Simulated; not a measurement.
AlP on a mismatched substrate

Level of theory: DFT PBE, scalar-relativistic, plane waves, PAW. Run with 420 eV cutoff, 8×8×6 k-mesh, Gaussian smearing of 0.02 eV, no spin polarisation.

The relaxed crystal:

```yaml
crystal:
  lattice:
    - [2.75367, 2.75367, 0.00000]
    - [-2.75367, 2.75367, 0.00000]
    - [0.00000, 0.00000, 5.50734]
  atoms:
    - { symbol: Al, position: [0.00000, 0.00000, 0.00000] }
    - { symbol: Al, position: [0.50000, 0.50000, 0.50000] }
    - { symbol: P, position: [0.50000, 0.00000, 0.25000] }
    - { symbol: P, position: [0.00000, 0.50000, 0.75000] }
```

The a-b plane is strained alike in both directions, as on a substrate, while c and the atoms relax within the symmetry that the strain leaves. Stress is positive in compression; energies are free energies at the smearing used, per atom.

```csv
strain (%),c (Å),σ in plane (GPa),ΔE (meV/atom)
-3.0,5.6638,4.20,15.96
-2.0,5.6127,2.72,6.99
-1.0,5.5607,1.33,1.74
+0.0,5.5073,0.02,0.00
+1.0,5.4535,-1.22,1.58
+2.0,5.3981,-2.38,6.28
+3.0,5.3413,-3.48,13.91
```

Problem. Get the biaxial modulus twice, from the stresses and from the energies of the innermost pair.

Solution. From stress: M = −Δσ/Δε = (1.33 − (-1.22)) / 0.020 = 127 GPa. Two in-plane directions each store σε/2, so the energy density is Mε²: M = (mean ΔE)/(V ε²) = 1.66 meV / (20.880 Å³ × 0.010²) × 0.16022 GPa Å³/meV = 127 GPa. The two agree.

Problem. How well does Mε², with M from the stresses, predict the outermost points?

Solution. 14.9 meV predicted against 16.0 computed at -3.0 %; 14.9 meV predicted against 13.9 computed at +3.0 %. Compression costs more than stretching, the usual sign of bonds that stiffen as they shorten.

Problem. How does c respond, and up to what thickness can a film with 1 % or 2 % misfit stay coherent on a thick substrate?

Solution. c answers with ε_c = −0.97 ε. In an isotropic solid that ratio is 2ν/(1 − ν), so ν = r/(2 + r) = 0.33. A film of thickness h stores Mε²h per area, 12.7 mJ/m² per nm at 1 %. The Matthews–Blakeslee balance for pure edge misfit dislocations, h = b/(8πf(1 + ν)) × (ln(h/b) + 1), with b taken as the in-plane vector a = 3.89 Å, solved by iteration, gives 3.8 nm at f = 1 % and 1.3 nm at 2 %. This is an isotropic estimate in which the moduli cancel; the real Burgers vector, glide system, anisotropy and slow kinetics can shift it by a factor of a few, mostly upward.

Timing: 14 of the runs behind this (inputs of 4 atoms) took 5.3 to 19 s of wall time each (median 11 s), on one thread of AMD EPYC 7R43 (Zen 3) or Intel Xeon Platinum 8559C (Emerald Rapids). For example: PBE single point, 5.3 s; PBE cell relaxation (6 runs), 15 to 18 s each. Launch command: `dft run input.yaml --threads 1 --pin off --max-ram 2560MiB --backend cpu --events-out ev --progress --plain --runs-dir out`. Each time covers all that its run computed. The hosts were shared, and the program was a development build.
